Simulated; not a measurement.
Crystal: Nb2AsC.

```
CELL_PARAMETERS angstrom
3.35724 0.00000 0.00000
-1.67862 2.90746 0.00000
0.00000 0.00000 11.93196
ATOMIC_POSITIONS crystal
Nb 0.33333 0.66667 0.09467
Nb 0.66667 0.33333 0.59467
Nb 0.66667 0.33333 0.90533
Nb 0.33333 0.66667 0.40533
As 0.33333 0.66667 0.75000
As 0.66667 0.33333 0.25000
C 0.00000 0.00000 0.00000
C 0.00000 0.00000 0.50000
```

The cell comes from a database or a generator and needn't be the stable form of this composition.

Base run:

- Program: an electronic-structure code
- Functional: PBEsol
- Potentials or basis: built-in PAW
- Cutoff: 420 eV (not typed: the program's choice for these potentials)
- k mesh: 9 × 9 × 3
- Occupations: fermi-dirac, width 0.05 eV
- Spin: no spin polarisation
- Hubbard terms: Nb d U = 4 eV

Its results: band gap on the k mesh none (metal or under the smearing width); pressure -6.1 GPa; largest force 0.442 eV/Å.

Task: The run is repeated on the same cell with these changes: hubbard terms from Nb d U = 4 eV to none; hubbard projectors from ortho-atomic (the default) to none. What comes out?

Result: Band gap on the k mesh none (metal or under the smearing width); pressure -7.9 GPa; largest force 0.357 eV/Å.

Caveats: the PAW data sets come from PBE, with cores solved anew for the run's functional, which leaves a small shift of forces and pressure; U without spin polarisation on a metal has little footing (some runs); the U is typed as a test and isn't derived for this compound (some runs).

Wall times with 8 atoms in the input: PBEsol band structure, 12 s; PBEsol+U band structure, 14 s. They ran on 4 threads of Arm Neoverse V2. Launch command: `dft run input.yaml --threads 4 --pin off --max-ram 11264MiB --backend cpu --events-out ev --progress --plain --runs-dir out`. Each time covers all that its run computed. The hosts were shared, so the times are rough. The program was a development build.
